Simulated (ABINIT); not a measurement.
# PbSe (Clausthalite) (Fm-3m) in ABINIT: settings compared, part 2 of 2

ABINIT 10.8.3 (patched build).

### 4 Band structure, OLYP

The input, run.abi:

```
# Datasets: ground state, then fixed potential
ndtset 2

# Pseudopotentials
pp_dirpath "./"
pseudos "Pb.GGA_PBE-JTH.xml, Se.GGA_PBE-JTH.xml"

# Structure
acell 4.3284127397 4.3284127397 4.3284127397 Angstrom
rprim
     0.0000000000     0.7071067812     0.7071067812
     0.7071067812     0.0000000000     0.7071067812
     0.7071067812     0.7071067812     0.0000000000
ntypat 2
znucl 82 34
natom 2
typat 1 2
xcart
     0.0000000000     0.0000000000     0.0000000000
     3.0606500000     3.0606500000     3.0606500000 Angstrom

# Plane-wave basis
ecut 462.593566 eV
pawecutdg 34.0

# Exchange and correlation
ixc -110131

# Bands and occupations
occopt 3
tsmear 0.00183747

# SCF cycle
nstep 100

# Output
iomode 3
prtwf 0
prteig 0
prtebands 0
prtden1 1
prtvha1 1
prtvclmb1 1
prtpot1 1

# Dataset 1
kptopt1 1
ngkpt1 8 8 8
nshiftk1 1
shiftk1 0.0 0.0 0.0
nband1 14
tolvrs1 1.0e-9

# Dataset 2: bands along G-X-W-K-G-L-U-W-L-K
iscf2 -2
getden2 1
nband2 18
nbdbuf2 2
tolwfr2 1.0e-12
kptopt2 -9
ndivsm2 8
prteig2 1
prtvol2 -3
kptbounds2
     0.0000000000     0.0000000000     0.0000000000
     0.5000000000     0.0000000000     0.5000000000
     0.5000000000     0.2500000000     0.7500000000
     0.3750000000     0.3750000000     0.7500000000
     0.0000000000     0.0000000000     0.0000000000
     0.5000000000     0.5000000000     0.5000000000
     0.6250000000     0.2500000000     0.6250000000
     0.5000000000     0.2500000000     0.7500000000
     0.5000000000     0.5000000000     0.5000000000
     0.3750000000     0.3750000000     0.7500000000
```

Potentials or basis: JTH PAW PBE v2.0.

Command:

```console
$ abinit run.abi > log 2>&1
```

run.abo:

```text
.Version 10.8.3 of ABINIT
 DATASET    1 : space group Fm -3 m (#225); Bravais cF (face-center cubic)
================================================================================
 Values of the parameters that define the memory need for DATASET  1.
     intxc =       0    ionmov =       0      iscf =      17    lmnmax =      18
     lnmax =       6     mgfft =      32  mpssoang =       3    mqgrid =    3001
     natom =       2  nloc_mem =       2    nspden =       1   nspinor =       1
    nsppol =       1      nsym =      48    n1xccc =       1    ntypat =       2
    occopt =       3   xclevel =       2
       mpw =        1314          nfft =       32768          nkpt =          29
 PAW method is used; the additional fine FFT grid is defined by:
   mgfftf=        45    nfftf =     91125
================================================================================
================================================================================

 DATASET    2 : space group Fm -3 m (#225); Bravais cF (face-center cubic)
================================================================================
 Values of the parameters that define the memory need for DATASET  2.
     intxc =       0    ionmov =       0      iscf =      -2    lmnmax =      18
     lnmax =       6     mgfft =      32  mpssoang =       3    mqgrid =    3001
     natom =       2  nloc_mem =       2    nspden =       1   nspinor =       1
    nsppol =       1      nsym =      48    n1xccc =       1    ntypat =       2
    occopt =       3   xclevel =       2
       mpw =        1314          nfft =       32768          nkpt =         139
 PAW method is used; the additional fine FFT grid is defined by:
   mgfftf=        45    nfftf =     91125
================================================================================
================================================================================

--------------------------------------------------------------------------------
------------- Echo of variables that govern the present computation ------------
--------------------------------------------------------------------------------
 -outvars: echo values of preprocessed input variables --------
            acell      8.1795146379E+00  8.1795146379E+00  8.1795146379E+00 Bohr
              amu      2.07200000E+02  7.89600000E+01
             ecut      1.70000000E+01 Hartree
           getden1          0
           getden2          1
[... 1312 lines left out ...]
              =  4.328412739700  4.328412739700  4.328412739700 angstroms
 Eigenvalues (hartree) for nkpt= 139  k points:
 kpt#   1, nband= 18, wtk=  1.00000, kpt=  0.0000  0.0000  0.0000 (reduced coord)
  -0.48653   -0.48653   -0.48653   -0.48584   -0.48584   -0.34638   -0.07995    0.08200
   0.08200    0.08200    0.32903    0.32903    0.32903    0.39971    0.39971    0.39971
   0.47615    0.47861
 kpt#   2, nband= 18, wtk=  1.00000, kpt=  0.0217  0.0000  0.0217 (reduced coord)
  -0.48650   -0.48649   -0.48649   -0.48584   -0.48581   -0.34620   -0.08059    0.08175
   0.08175    0.08310    0.32515    0.32868    0.32868    0.39827    0.40101    0.40101
   0.47756    0.48042
 kpt#   3, nband= 18, wtk=  1.00000, kpt=  0.0435  0.0000  0.0435 (reduced coord)
  -0.48652   -0.48651   -0.48651   -0.48587   -0.48581   -0.34568   -0.08243    0.08099
   0.08099    0.08629    0.31474    0.32775    0.32775    0.39431    0.40480    0.40480
   0.47962    0.48594
 kpt#   4, nband= 18, wtk=  1.00000, kpt=  0.0652  0.0000  0.0652 (reduced coord)
  -0.48656   -0.48649   -0.48649   -0.48592   -0.48581   -0.34480   -0.08530    0.07976
   0.07976    0.09131    0.30025    0.32650    0.32650    0.38865    0.41076    0.41076
   0.48143    0.48858
 kpt#   5, nband= 18, wtk=  1.00000, kpt=  0.0870  0.0000  0.0870 (reduced coord)
[... 525 lines left out ...]
   0.06156    0.07884    0.26173    0.28111    0.34104    0.40129    0.51676    0.51869
   0.60260    0.65514
 kpt# 137, nband= 18, wtk=  1.00000, kpt=  0.3929  0.3929  0.7143 (reduced coord)
  -0.48842   -0.48643   -0.48582   -0.48554   -0.48530   -0.29668   -0.14885   -0.00495
   0.05820    0.07393    0.26944    0.28836    0.34797    0.39272    0.52192    0.52558
   0.60400    0.65458
 kpt# 138, nband= 18, wtk=  1.00000, kpt=  0.3839  0.3839  0.7321 (reduced coord)
  -0.48858   -0.48650   -0.48575   -0.48549   -0.48529   -0.29596   -0.14636   -0.00953
   0.05517    0.06948    0.27625    0.29520    0.35331    0.38474    0.52642    0.53421
   0.60635    0.65020
 kpt# 139, nband= 18, wtk=  1.00000, kpt=  0.3750  0.3750  0.7500 (reduced coord)
  -0.48872   -0.48657   -0.48569   -0.48544   -0.48527   -0.29554   -0.14412   -0.01241
   0.05250    0.06550    0.28208    0.30155    0.35693    0.37752    0.53218    0.54149
   0.61102    0.65569

== END DATASET(S) ==============================================================
================================================================================

 -outvars: echo values of variables after computation  --------
            acell      8.1795146379E+00  8.1795146379E+00  8.1795146379E+00 Bohr
           etotal1    -7.0967079344E+01
            fcart1    -0.0000000000E+00 -0.0000000000E+00 -0.0000000000E+00
                      -0.0000000000E+00 -0.0000000000E+00 -0.0000000000E+00
            rprim      0.0000000000E+00  7.0710678120E-01  7.0710678120E-01
                       7.0710678120E-01  0.0000000000E+00  7.0710678120E-01
                       7.0710678120E-01  7.0710678120E-01  0.0000000000E+00
           strten1    -9.2015607547E-05 -9.2015607547E-05 -9.2015607547E-05
                       0.0000000000E+00  0.0000000000E+00  0.0000000000E+00
           xangst      0.0000000000E+00  0.0000000000E+00  0.0000000000E+00
                       3.0606500001E+00  3.0606500001E+00  3.0606500001E+00
             xred      0.0000000000E+00  0.0000000000E+00  0.0000000000E+00
                       5.0000000000E-01  5.0000000000E-01  5.0000000000E-01
 Calculation completed.
```

What came out:

- Free energy: -1931.1126 eV
- Band gap on the k mesh: 0.58 eV, direct
- Valence electrons inside the program's atomic spheres: Pb 11.33; Se 3.97

Levels at the corners of the path, in eV from the valence-band top:
```tsv
point	band 7	band 8	band 9	band 10	band 11	band 12	band 13	band 14
Γ	-6.29	-1.88	-1.88	-1.88	4.84	4.84	4.84	6.76
X	-7.40	-4.84	-3.18	-3.18	4.11	5.71	5.71	6.19
W	-8.02	-4.12	-4.12	-0.82	2.04	5.16	5.16	7.98
K	-8.03	-4.45	-2.68	-2.33	3.56	4.09	5.60	6.16
Γ	-6.29	-1.88	-1.88	-1.88	4.84	4.84	4.84	6.76
L	-8.77	-1.47	-1.47	0.00	0.58	1.82	1.82	9.09
U	-8.03	-4.45	-2.68	-2.33	3.56	4.09	5.60	6.16
W	-8.02	-4.12	-4.12	-0.82	2.04	5.16	5.16	7.98
L	-8.77	-1.47	-1.47	0.00	0.58	1.82	1.82	9.09
K	-8.03	-4.45	-2.68	-2.33	3.56	4.09	5.60	6.16
```

Caveat: the cutoff is too short for stress, so the log's stress isn't used; the PAW data sets were made with another functional, which shifts forces and pressure a little; spin-orbit coupling is left out, which as a rule narrows the gap of such compounds by several tenths of an eV.

### 5 Equation of state, OLYP

The input, run.abi:

```
# Datasets: one volume each
ndtset 7
getwfk -1
scalecart1 3*0.9795861087
scalecart2 3*0.9864848297
scalecart3 3*0.9932883884
scalecart4 3*1.0000000000
scalecart5 3*1.0066227096
scalecart6 3*1.0131594038
scalecart7 3*1.0196128224

# Pseudopotentials
pp_dirpath "./"
pseudos "Pb.GGA_PBE-JTH_sp.xml, Se.GGA_PBE-JTH.xml"

# Structure
acell 3*1.0 Angstrom
rprim
     0.0000000000     3.0606500000     3.0606500000
     3.0606500000     0.0000000000     3.0606500000
     3.0606500000     3.0606500000     0.0000000000
ntypat 2
znucl 82 34
natom 2
typat 1 2
xred
     0.0000000000     0.0000000000     0.0000000000
     0.5000000000     0.5000000000     0.5000000000

# Plane-wave basis
ecut 15.0
pawecutdg 30.0

# k points
kptopt 1
ngkpt 8 8 8
nshiftk 1
shiftk 0.0 0.0 0.0

# Exchange and correlation
ixc -110131

# Bands and occupations
nband 9
occopt 3
tsmear 0.05 eV

# SCF cycle
nstep 100
tolvrs 1.0e-9

# Output
iomode 3
prtwf 1
prtden 0
prteig 0
prtebands 0
enunit 2
```

Potentials or basis: JTH PAW PBE v2.0 sp.

Command:

```console
$ abinit run.abi > log 2>&1
```

It converged, with:

- Equilibrium volume: 30.81 Å³/atom (rough: see the caveat)
- Bulk modulus: 42 GPa (rough)

Energy against volume, from the lowest point:
```csv
volume (Å³/atom),energy (meV/atom)
26.951,77.52
27.524,54.01
28.097,35.40
28.671,20.94
29.244,10.45
29.818,3.67
30.391,0.00
```

Caveat: pressures at fixed basis lie under the slope of the energies; the minimum lies near or beyond the end of the volumes run; the PAW data sets were made with another functional, which shifts forces and pressure a little; this set keeps more shells in the core, which shifts pressures and gaps.

### 6 Band structure, LDA-Teter

The input, run.abi:

```
# Datasets: ground state, then fixed potential
ndtset 2

# Pseudopotentials
pp_dirpath "./"
pseudos "Pb.LDA_PW-JTH.xml, Se.LDA_PW-JTH.xml"

# Structure
acell 8.1795146323 8.1795146323 8.1795146323
rprim
     0.0000000000     0.7071067812     0.7071067812
     0.7071067812     0.0000000000     0.7071067812
     0.7071067812     0.7071067812     0.0000000000
ntypat 2
znucl 82 34
natom 2
typat 1 2
xred
     0.0000000000     0.0000000000     0.0000000000
     0.5000000000     0.5000000000     0.5000000000

# Plane-wave basis
ecut 462.593566 eV
pawecutdg 34.0

# Exchange and correlation
ixc 1

# Bands and occupations
occopt 3
tsmear 0.05 eV

# SCF cycle
nstep 100

# Output
iomode 3
prtwf 0
prteig 0
prtebands 0
enunit 2
prtden1 1
prtvha1 1
prtvclmb1 1
prtpot1 1

# Dataset 1
kptopt1 1
ngkpt1 8 8 8
nshiftk1 1
shiftk1 0.0 0.0 0.0
nband1 14
tolvrs1 1.0e-9

# Dataset 2: bands along G-X-W-K-G-L-U-W-L-K
iscf2 -2
getden2 1
nband2 18
nbdbuf2 2
tolwfr2 1.0e-12
kptopt2 -9
ndivsm2 5
prteig2 1
kptbounds2
     0.0000000000     0.0000000000     0.0000000000
     0.5000000000     0.0000000000     0.5000000000
     0.5000000000     0.2500000000     0.7500000000
     0.3750000000     0.3750000000     0.7500000000
     0.0000000000     0.0000000000     0.0000000000
     0.5000000000     0.5000000000     0.5000000000
     0.6250000000     0.2500000000     0.6250000000
     0.5000000000     0.2500000000     0.7500000000
     0.5000000000     0.5000000000     0.5000000000
     0.3750000000     0.3750000000     0.7500000000
```

Potentials or basis: JTH PAW LDA v2.0.

Command:

```console
$ abinit run.abi > log 2>&1
```

It converged, with:

```yaml
Free_energy: -1934.8927 eV
Band_gap_on_the_k_mesh: 0.18 eV, direct
Valence_electrons_inside_the_program's_atomic_spheres: Pb 11.32; Se 3.90
```

Levels at the corners of the path, in eV from the valence-band top:
```tsv
point	band 6	band 7	band 8	band 9	band 10	band 11	band 12	band 13	band 14	band 15
Γ	-13.62	-6.43	-1.84	-1.84	-1.84	4.63	4.63	4.63	6.55	6.55
X	-12.17	-7.50	-4.98	-3.21	-3.21	3.67	5.53	5.53	5.96	11.51
W	-12.14	-8.11	-4.22	-4.22	-0.75	1.80	4.90	4.90	7.70	7.70
K	-12.18	-8.13	-4.57	-2.70	-2.40	3.33	3.96	5.37	5.80	10.19
Γ	-13.62	-6.43	-1.84	-1.84	-1.84	4.63	4.63	4.63	6.55	6.55
L	-12.54	-8.88	-1.40	-1.40	0.00	0.18	1.62	1.62	8.48	10.15
U	-12.18	-8.13	-4.57	-2.70	-2.40	3.33	3.96	5.37	5.80	10.19
W	-12.14	-8.11	-4.22	-4.22	-0.75	1.80	4.90	4.90	7.70	7.70
L	-12.54	-8.88	-1.40	-1.40	0.00	0.18	1.62	1.62	8.48	10.15
K	-12.18	-8.13	-4.57	-2.70	-2.40	3.33	3.96	5.37	5.80	10.19
```

Caveat: the cutoff is too short for stress, so the log's stress isn't used; spin-orbit coupling is left out, which as a rule narrows the gap of such compounds by several tenths of an eV.

### 7 The runs side by side

```csv
task,level,potentials or basis,cutoff (eV),fine-grid cutoff,gap on the mesh (eV)
band structure,PW91,JTH PAW PBE v2.0 sp,408,816.342 eV,0.31
equation of state,LDA-PZ,JTH PAW LDA v2.0,463,925.187 eV,-
band structure,OLYP,JTH PAW PBE v2.0,463,925.187 eV,0.58
equation of state,OLYP,JTH PAW PBE v2.0 sp,408,816.342 eV,-
band structure,LDA-Teter,JTH PAW LDA v2.0,463,925.187 eV,0.18
```

Alike in all rows: no spin polarisation; cell as given; k mesh 8 × 8 × 8; smearing fermi-dirac 0.05 eV.

Caveats: the PAW data sets were made with another functional, which shifts forces and pressure a little (some runs); spin-orbit coupling is left out, which as a rule narrows the gap of such compounds by several tenths of an eV (some runs); this set keeps more shells in the core, which shifts pressures and gaps (some runs); pressures at fixed basis lie under the slope of the energies (some runs); the minimum lies near or beyond the end of the volumes run (some runs).

Absolute energies hang on the potentials; compare differences alone.

### 8 How close it comes

Step 2. Measured gap of PbSe: 0.15 eV (direct; 4.2 K; a printed reference work, monograph). This calculation gives 0.31 eV (+0.16 eV). 2 values of this kind are on record (0.15 to 0.28 eV); this one was drawn at random. Spin-orbit coupling on Pb, Se is left out. The value is that of PW91, without temperature or zero-point motion.

Step 3. The cell as given is a measured one (28.67 Å³/atom); LDA-PZ puts the equilibrium volume -3.9 % from it, thermal expansion not counted.

Step 4. Against the measured gap of PbSe, 0.15 eV (direct; 4.2 K; a printed reference work, monograph), the calculated 0.58 eV is off by +0.43 eV. 2 values of this kind are on record (0.15 to 0.28 eV); this one was drawn at random. Spin-orbit coupling on Pb, Se is left out. The value is that of OLYP on a finite k mesh, which can miss the band edges, without temperature or zero-point motion.

Step 6. A measured gap of PbSe is 0.28 eV (direct; 300 K; a printed reference work, monograph); the calculated 0.18 eV misses it by -0.10 eV. 2 values of this kind are on record (0.15 to 0.28 eV); this one was drawn at random. Spin-orbit coupling on Pb, Se is left out. The value is that of LDA-Teter on a finite k mesh, which can miss the band edges, without temperature or zero-point motion. Semilocal functionals fall short of measured gaps as a rule.
